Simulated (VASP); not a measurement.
# CsPbCl3 (Pm-3m) in VASP: a series of runs

The runs below take CsPbCl3 through relaxation of cell and atoms, with LDA, PBEsol, PBE+D3(BJ), PBE.

Everything below comes from runs of VASP 6.6.1. Logs are shortened: lines on timing, memory, paths and dates and some standing lists are left out, and cuts for length are marked.

### 1 The crystal as given

It takes space group Pm-3m (No. 221, cubic). The conventional cell has a = 5.605 Å, b = 5.605 Å, c = 5.605 Å, α = 90.00°, β = 90.00°, γ = 90.00°. Pb (site symmetry m-3m) is surrounded by 6 Cl at 2.80 Å. Cs (site symmetry m-3m) is surrounded by 12 Cl at 3.96 Å. Around Cl (site symmetry 4/mmm) lie 2 Pb at 2.80 Å.

### 2 Relaxation of cell and atoms, LDA

Input file INCAR:

```
SYSTEM = CsPbCl3
PREC = Accurate
ENCUT = 600
EDIFF = 1E-6
ISMEAR = 0
SIGMA = 0.02
LREAL = .False.
LASPH = .True.
NELM = 60
ALGO = Fast
ISIF = 3
LWAVE = .False.
LCHARG = .False.
IBRION = 2
NSW = 60
EDIFFG = -0.02
KPAR = 2
```

Input file KPOINTS:

```
regular mesh
0
Gamma
  4 4 4
  0 0 0
```

Input file POSCAR:

```
CsPbCl3
1.0
    5.6050000000      0.0000000000      0.0000000000
    0.0000000000      5.6050000000      0.0000000000
    0.0000000000      0.0000000000      5.6050000000
Pb Cs Cl
1 1 3
Direct
    0.5000000000      0.5000000000      0.5000000000
    0.0000000000      0.0000000000      0.0000000000
    0.5000000000      0.0000000000      0.5000000000
    0.0000000000      0.5000000000      0.5000000000
    0.5000000000      0.5000000000      0.0000000000
```

Potentials or basis: VASP PAW LDA potentials, release 64 (Pb_d, Cs_sv, Cl).

The run is started by

```
$ cat potpaw_LDA.64/Pb_d/POTCAR potpaw_LDA.64/Cs_sv/POTCAR potpaw_LDA.64/Cl/POTCAR > POTCAR
$ mpirun -np 2 vasp_std > vasp.out
```

OUTCAR:

```text
SYSTEM = CsPbCl3
   PREC = Accurate
   ENCUT = 600
   EDIFF = 1E-6
   ISMEAR = 0
   LREAL = .False.
   LASPH = .True.
   NELM = 60
   ISIF = 3
   IBRION = 2
   NSW = 60
   EDIFFG = -0.02

 ion  position               nearest neighbor table
   1  0.500  0.500  0.500-   3 2.80   4 2.80   5 2.80   5 2.80   3 2.80   4 2.80
   2  0.000  0.000  0.000-
   3  0.500  0.000  0.500-   1 2.80   1 2.80
   4  0.000  0.500  0.500-   1 2.80   1 2.80
   5  0.500  0.500  0.000-   1 2.80   1 2.80

  LATTYP: Found a simple cubic cell.
 ALAT       =     5.6050000000

  Lattice vectors:

 A1 = (   5.6050000000,   0.0000000000,   0.0000000000)
 A2 = (   0.0000000000,   5.6050000000,   0.0000000000)
 A3 = (   0.0000000000,   0.0000000000,   5.6050000000)

Analysis of symmetry for initial positions (statically):
=====================================================================
 Subroutine PRICEL returns:
 Original cell was already a primitive cell.

 Routine SETGRP: Setting up the symmetry group for a
 simple cubic supercell.

 Subroutine GETGRP returns: Found 48 space group operations
 (whereof 48 operations were pure point group operations)
 out of a pool of 48 trial point group operations.

The static configuration has the point symmetry O_h .

Analysis of symmetry for dynamics (positions and initial velocities):
=====================================================================
 Subroutine PRICEL returns:
 Original cell was already a primitive cell.

 Routine SETGRP: Setting up the symmetry group for a
 simple cubic supercell.

 Subroutine GETGRP returns: Found 48 space group operations
 (whereof 48 operations were pure point group operations)
 out of a pool of 48 trial point group operations.

The dynamic configuration has the point symmetry O_h .

 Subroutine INISYM returns: Found 48 space group operations
 (whereof 48 operations are pure point group operations),
 and found     1 'primitive' translations

----------------------------------------------------------------------------------------

                                     Primitive cell

  volume of cell :     176.0868

  direct lattice vectors                    reciprocal lattice vectors
     5.605000000  0.000000000  0.000000000     0.178412132  0.000000000  0.000000000
     0.000000000  5.605000000  0.000000000     0.000000000  0.178412132  0.000000000
     0.000000000  0.000000000  5.605000000     0.000000000  0.000000000  0.178412132

  length of vectors
     5.605000000  5.605000000  5.605000000     0.178412132  0.178412132  0.178412132

  position of ions in fractional coordinates (direct lattice)
     0.500000000  0.500000000  0.500000000
     0.000000000  0.000000000  0.000000000
     0.500000000  0.000000000  0.500000000
     0.000000000  0.500000000  0.500000000
     0.500000000  0.500000000  0.000000000

  ion indices of the primitive-cell ions
   primitive index   ion index
                 1           1
                 2           2
                 3           3
                 4           4
                 5           5

----------------------------------------------------------------------------------------

 KPOINTS: regular mesh

Automatic generation of k-mesh.
 Grid dimensions read from file:
 generate k-points for:    4    4    4

 Generating k-lattice:

  Cartesian coordinates                     Fractional coordinates (reciprocal lattice)
     0.044603033  0.000000000  0.000000000     0.250000000  0.000000000  0.000000000
     0.000000000  0.044603033  0.000000000     0.000000000  0.250000000  0.000000000
     0.000000000  0.000000000  0.044603033     0.000000000  0.000000000  0.250000000

  Length of vectors
     0.044603033  0.044603033  0.044603033

  Shift w.r.t. Gamma in fractional coordinates (k-lattice)
     0.000000000  0.000000000  0.000000000

 Subroutine IBZKPT returns following result:
 ===========================================

 Found     10 irreducible k-points:

 Following reciprocal coordinates:
            Coordinates               Weight
  0.000000  0.000000  0.000000      1.000000
  0.250000  0.000000  0.000000      6.000000
  0.500000  0.000000  0.000000      3.000000
  0.250000  0.250000  0.000000     12.000000
  0.500000  0.250000  0.000000     12.000000
  0.500000  0.500000  0.000000      3.000000
  0.250000  0.250000  0.250000      8.000000
  0.500000  0.250000  0.250000     12.000000
  0.500000  0.500000  0.250000      6.000000
  0.500000  0.500000  0.500000      1.000000
   k-points           NKPTS =     10   k-points in BZ     NKDIM =     10   number of bands    NBANDS=     26
   number of dos      NEDOS =    301   number of ions     NIONS =      5
   total plane-waves  NPLWV = 110592
   dimension x,y,z NGX =    48 NGY =   48 NGZ =   48
   dimension x,y,z NGXF=    96 NGYF=   96 NGZF=   96
   ions per type =               1   1   3
   NGX,Y,Z   is equivalent  to a cutoff of  14.24, 14.24, 14.24 a.u.
   NGXF,Y,Z  is equivalent  to a cutoff of  28.47, 28.47, 28.47 a.u.
 SYSTEM =  CsPbCl3
   PREC   = accura    normal or accurate (medium, high low for compatibility)
   ISTART =      0    job   : 0-new  1-cont  2-samecut
   ICHARG =      2    charge: 1-file 2-atom 10-const
   ISPIN  =      1    spin polarized calculation?
   LNONCOLLINEAR =      F non collinear calculations
   LSORBIT =      F    spin-orbit coupling
   LASPH  =      T    aspherical Exc in radial PAW
   ENCUT  =  600.0 eV  44.10 Ry    6.64 a.u.  11.19 11.19 11.19*2*pi/ulx,y,z
   NELM   =     60;   NELMIN=  2; NELMDL= -5     # of ELM steps
   EDIFF  = 0.1E-05   stopping-criterion for ELM
   LREAL  =      F    real-space projection
   EDIFFG = -.2E-01   stopping-criterion for IOM
   NSW    =     60    number of steps for IOM
   IBRION =      2    ionic relax: 0-MD 1-quasi-New 2-CG
   NFREE  =      1    steps in history (QN), initial steepest desc. (CG)
   ISIF   =      3    stress and relaxation
   ISYM   =      2    0-nonsym 1-usesym 2-fastsym
   POTIM  = 0.5000    time-step for ionic-motion
   TEBEG  =    0.0;   TEEND  =   0.0 temperature during run
   PSTRESS=    0.0 pullay stress
   NELECT =      44.0000    total number of electrons
   NUPDOWN=      -1.0000    fix difference up-down
   EMIN   =  10.00;   EMAX   =-10.00  energy-range for DOS
   EFERMI =   0.00;   METHOD = LEGACY
   ISMEAR =     0;   SIGMA  =   0.02  broadening in eV -4-tet -1-fermi 0-gaus
   EFERMI_NEDOS =   21; number of points for ismear=-14 and -15
   IALGO  =     68    algorithm
   IMIX   =      4    mixing-type and parameters
     AMIX     =   0.40;   BMIX     =  1.00
     AMIX_MAG =   1.60;   BMIX_MAG =  1.00
  volume/ion in A,a.u.               =      35.22       237.66
  Fermi-wavevector in a.u.,A,eV,Ry     =   1.031138  1.948568 14.466333  1.063245
  Thomas-Fermi vector in A             =   2.165271
   LORBIT       =      0    0 simple, 1 ext, 2 COOP (PROOUT), +10 PAW based schemes
   GGA     = CA    functional components
   LHFCALC =     F    Hartree Fock is set to
   AEXX    =    0.0000 exact exchange contribution
   IVDW    =     0    specifies the selected vdW correction
   LEPSILON=     F    determine dielectric tensor
   LRPA    =     F    only Hartree local field effects (RPA)
 conjugate gradient relaxation of ions
 non-spin polarized calculation
 RMM-DIIS sequential band-by-band and
 Gauss-broadening in eV      SIGMA  =   0.02
  energy-cutoff  :      600.00
  volume of cell :      176.09
 maximum number of plane-waves:      5910
 NGX is ok and might be reduce to    48
   NGX = 23   NGY = 23   NGZ = 23

--------------------------------------- Ionic step        1  -------------------------------------------

 number of electron      43.9999986 magnetization

 Free energy of the ion-electron system (eV)
  ---------------------------------------------------
  ext. energy  EPLUGINS =         0.00000000
  ---------------------------------------------------
  free energy    TOTEN  =       -19.37780372 eV

  energy without entropy =      -19.37780372  energy(sigma->0) =      -19.37780372

------------------------ aborting loop because EDIFF is reached ----------------------------------------

  FORCE on cell =-STRESS in cart. coord.  units (eV):
  Direction    XX          YY          ZZ          XY          YZ          ZX
  --------------------------------------------------------------------------------------
  -------------------------------------------------------------------------------------
  Total       -1.1763610     -1.1763610     -1.1763610     -0.0000000      0.0000000      0.0000000
  in kB      -10.7034643    -10.7034643    -10.7034643     -0.0000000      0.0000000      0.0000000
  external PRESSURE =     -10.7034643 kB  Pullay stress =       0.0000000 kB
[... 63 lines left out ...]
  energy  without entropy=      -19.4007637914  energy(sigma->0) =      -19.40076379

--------------------------------------- Ionic step        3  -------------------------------------------

 number of electron      43.9999997 magnetization

 Free energy of the ion-electron system (eV)
  ---------------------------------------------------
  ext. energy  EPLUGINS =         0.00000000
  ---------------------------------------------------
  free energy    TOTEN  =       -19.40110207 eV

  energy without entropy =      -19.40110207  energy(sigma->0) =      -19.40110207

 E-fermi :   2.1876     XC(G=0):  -8.4395

 val. band max:        2.0738582869   @ k =   0.5000   0.5000   0.5000
 cond. band min:       3.6072746452   @ k =   0.5000   0.5000   0.5000
 fundamental gap:      1.5334163584
 Fermi energy:         2.1876231385

 k-point     1 :       0.0000    0.0000    0.0000
  band No.  band energies     occupation
      1     -19.4107      2.00000
      2     -14.9377      2.00000
      3     -14.9377      2.00000
      4     -14.6291      2.00000
      5     -14.6291      2.00000
      6     -14.6291      2.00000
[... 311 lines left out ...]
  FREE ENERGIE OF THE ION-ELECTRON SYSTEM (eV)
  ---------------------------------------------------
  free  energy   TOTEN  =       -19.4011020659 eV

  energy  without entropy=      -19.4011020659  energy(sigma->0) =      -19.40110207

 reached required accuracy - stopping structural energy minimisation
```

Run time: 2.4 min. Hardware: 2 MPI ranks of AMD EPYC 7R43 (Zen 3), shared host; peak memory 0.27 GiB.

Results:

```yaml
Free_energy: -19.4011 eV
Relaxed_volume: 33.93 Å³/atom
Relaxed_cell: a = 5.536 Å, b = 5.536 Å, c = 5.536 Å, α = 90.00°, β = 90.00°, γ = 90.00°
Space_group_after_relaxing_to_0.05_Å: Pm-3m (No. 221)
Energy_gained_by_relaxing: 4.7 meV/atom
Ionic_steps: 3
Pressure_after_relaxing: -0.1 GPa
Band_gap_on_the_k_mesh: 1.53 eV, direct
```

Step by step:
```tsv
step	energy change (eV)	largest force (eV/Å)	pressure (GPa)	volume (Å³)
1	0.0000	0.0000	-1.07	176.09
2	-0.0230	0.0000	-0.11	170.16
3	-0.0233	0.0000	-0.06	169.63
```

Final structure:
```
Pb Cs Cl
1.0
     5.53559    0.00000    0.00000
     0.00000    5.53559    0.00000
     0.00000    0.00000    5.53559
Pb Cs Cl
1 1 3
Direct
  0.50000 0.50000 0.50000
  0.00000 0.00000 0.00000
  0.50000 0.00000 0.50000
  0.00000 0.50000 0.50000
  0.50000 0.50000 0.00000
```

Caveat: spin-orbit coupling is left out, which as a rule narrows the gap of such compounds by several tenths of an eV. Zero-point motion and thermal expansion aren't in these numbers.

### 3 Relaxation of cell and atoms, PBEsol

Input file INCAR:

```
  PREC = Accurate
  ENCUT = 600
  EDIFF = 1E-6
  ISMEAR = 0
  SIGMA = 0.02
  LREAL = F
  LASPH = T
  NELM = 60
  ALGO = Normal
  ISIF = 3
  LWAVE = F
  LCHARG = F
  GGA = PS
  IBRION = 2
  NSW = 40
  EDIFFG = -0.01
  KPAR = 2
```

Input file KPOINTS:

```
regular mesh
0
Gamma
  4 4 4
```

POSCAR is that of step 2.

Potentials or basis: VASP PAW PBE potentials, release 64 (Pb_d, Cs_sv, Cl).

The run is started by

```
$ cat potpaw_PBE.64/Pb_d/POTCAR potpaw_PBE.64/Cs_sv/POTCAR potpaw_PBE.64/Cl/POTCAR > POTCAR
$ mpirun -np 2 vasp_std > vasp.out
```

Wall time 2 min (2 MPI ranks of AMD EPYC 7R43 (Zen 3), shared host); peak memory 0.32 GiB.

The run converged. Its results:

```
Free energy                            : -18.3601 eV
Relaxed volume                         : 35.59 Å³/atom
Relaxed cell                           : a = 5.624 Å, b = 5.624 Å, c = 5.624 Å, α = 90.00°, β = 90.00°, γ = 90.00°
Space group after relaxing (to 0.05 Å) : Pm-3m (No. 221)
Energy gained by relaxing              : 0.3 meV/atom
Ionic steps                            : 3
Pressure after relaxing                : 0.0 GPa
Band gap on the k mesh                 : 1.85 eV, direct
```

The path:
```tsv
step	energy change (eV)	largest force (eV/Å)	pressure (GPa)	volume (Å³)
1	0.0000	0.0000	0.28	176.09
2	-0.0016	0.0000	0.05	177.65
3	-0.0017	0.0000	0.01	177.93
```

Final structure:
```xyz
5
Lattice="5.6245 0.0000 0.0000 0.0000 5.6245 0.0000 0.0000 0.0000 5.6245" Properties=species:S:1:pos:R:3 pbc="T T T"
Pb    2.8122    2.8122    2.8122
Cs    0.0000    0.0000    0.0000
Cl    2.8122    0.0000    2.8122
Cl    0.0000    2.8122    2.8122
Cl    2.8122    2.8122    0.0000
```

Levels at points of the mesh, in eV from the valence-band top:
```
           k point  band 18  band 19  band 20  band 21  band 22  band 23  band 24  band 25  band 26
(0.00, 0.00, 0.00)    -2.56    -2.56    -2.45    -2.45    -2.45     3.26     4.28     4.28     5.17
(0.50, 0.00, 0.00)    -2.66    -2.66    -2.56    -2.56    -1.65     2.94     4.64     5.19     5.26
(0.50, 0.50, 0.00)    -2.75    -2.75    -2.68    -2.14    -0.80     2.44     2.44     4.86     5.36
(0.50, 0.50, 0.50)    -2.68    -2.13    -2.13    -2.13     0.00     1.85     1.85     1.85     5.04
```

Caveat: the PAW data sets were made with another functional, which shifts forces and pressure a little; spin-orbit coupling is left out, which as a rule narrows the gap of such compounds by several tenths of an eV. A k mesh can miss the band edges.

### 4 Relaxation of cell and atoms, PBE+D3(BJ)

Input file INCAR:

```
SYSTEM = CsPbCl3
PREC = Accurate ; ENCUT = 600
EDIFF = 1E-7 ; ISMEAR = 0
SIGMA = 0.02 ; LREAL = .False.
LASPH = .True. ; NELM = 100
ALGO = Fast ; ISIF = 3
LWAVE = .False. ; LCHARG = .False.
GGA = PE ; IVDW = 12
IBRION = 2 ; NSW = 40
EDIFFG = -0.02 ; KPAR = 2
```

Input file KPOINTS:

```
regular mesh
0
Gamma
  4 4 4
  0 0 0
```

POSCAR is that of step 3.

Potentials or basis: VASP PAW PBE potentials, release 64 (Pb_d, Cs_sv, Cl).

The run is started by

```
$ cat potpaw_PBE.64/Pb_d/POTCAR potpaw_PBE.64/Cs_sv/POTCAR potpaw_PBE.64/Cl/POTCAR > POTCAR
$ mpirun -np 2 vasp_std > vasp.out
```

OUTCAR:

```text
SYSTEM = CsPbCl3
   PREC = Accurate
   ENCUT = 600
   EDIFF = 1E-7
   ISMEAR = 0
   LREAL = .False.
   LASPH = .True.
   NELM = 100
   ISIF = 3
   GGA = PE
   IVDW = 12
   IBRION = 2
   NSW = 40
   EDIFFG = -0.02
 IVDW          = 12

 ion  position               nearest neighbor table
   1  0.500  0.500  0.500-   3 2.80   4 2.80   5 2.80   5 2.80   3 2.80   4 2.80
   2  0.000  0.000  0.000-
   3  0.500  0.000  0.500-   1 2.80   1 2.80
   4  0.000  0.500  0.500-   1 2.80   1 2.80
   5  0.500  0.500  0.000-   1 2.80   1 2.80

  LATTYP: Found a simple cubic cell.
 ALAT       =     5.6050000000

  Lattice vectors:

 A1 = (   5.6050000000,   0.0000000000,   0.0000000000)
 A2 = (   0.0000000000,   5.6050000000,   0.0000000000)
 A3 = (   0.0000000000,   0.0000000000,   5.6050000000)

Analysis of symmetry for initial positions (statically):
[... 166 lines left out ...]
  free energy    TOTEN  =       -17.47917927 eV

  energy without entropy =      -17.47917927  energy(sigma->0) =      -17.47917927

------------------------ aborting loop because EDIFF is reached ----------------------------------------

 Edisp (eV)   -1.00189

 E8    (eV) :    -0.4606
[... 77 lines left out ...]
--------------------------------------- Ionic step        3  -------------------------------------------

 number of electron      44.0000000 magnetization

 Free energy of the ion-electron system (eV)
  ---------------------------------------------------
  ext. energy  EPLUGINS =         0.00000000
  ---------------------------------------------------
  free energy    TOTEN  =       -17.53293589 eV

  energy without entropy =      -17.53293589  energy(sigma->0) =      -17.53293589

 E-fermi :   1.4491     XC(G=0):  -7.6653

 val. band max:        1.3486692419   @ k =   0.5000   0.5000   0.5000
 cond. band min:       3.4386190771   @ k =   0.5000   0.5000   0.5000
 fundamental gap:      2.0899498352
 Fermi energy:         1.4490813092

 k-point     1 :       0.0000    0.0000    0.0000
  band No.  band energies     occupation
      1     -19.8370      2.00000
      2     -15.3010      2.00000
      3     -15.3010      2.00000
      4     -15.1063      2.00000
      5     -15.1063      2.00000
      6     -15.1063      2.00000
[... 315 lines left out ...]
  FREE ENERGIE OF THE ION-ELECTRON SYSTEM (eV)
  ---------------------------------------------------
  free  energy   TOTEN  =       -18.4999461563 eV

  energy  without entropy=      -18.4999461563  energy(sigma->0) =      -18.49994616

 reached required accuracy - stopping structural energy minimisation
```

It took 1.8 min on 2 MPI ranks of Intel Xeon Platinum 8259CL at 2.50GHz (Skylake/Cascade Lake), shared host; peak memory 0.37 GiB.

What came out:

```yaml
Free_energy: -18.4999 eV
Relaxed_volume: 36.52 Å³/atom
Relaxed_cell: a = 5.673 Å, b = 5.673 Å, c = 5.673 Å, α = 90.00°, β = 90.00°, γ = 90.00°
Space_group_after_relaxing_to_0.05_Å: Pm-3m (No. 221)
Energy_gained_by_relaxing: 3.8 meV/atom
Ionic_steps: 3
Pressure_after_relaxing: 0.0 GPa
Band_gap_on_the_k_mesh: 2.09 eV, direct
Dispersion_energy_per_atom: -0.193 eV
```

The path:
```tsv
step	energy change (eV)	largest force (eV/Å)	pressure (GPa)	volume (Å³)
1	0.0000	0.0000	0.96	176.09
2	-0.0184	0.0000	0.14	181.53
3	-0.0189	0.0000	0.00	182.61
```

Final structure:
```
CELL_PARAMETERS angstrom
5.67335 0.00000 0.00000
0.00000 5.67335 0.00000
0.00000 0.00000 5.67335
ATOMIC_POSITIONS crystal
Pb 0.50000 0.50000 0.50000
Cs 0.00000 0.00000 0.00000
Cl 0.50000 0.00000 0.50000
Cl 0.00000 0.50000 0.50000
Cl 0.50000 0.50000 0.00000
```

Caveat: spin-orbit coupling is left out, which as a rule narrows the gap of such compounds by several tenths of an eV. Expect the measured gap to be larger: semilocal functionals such as PBE lack the derivative discontinuity.

(Continued in part 2 of 2.)
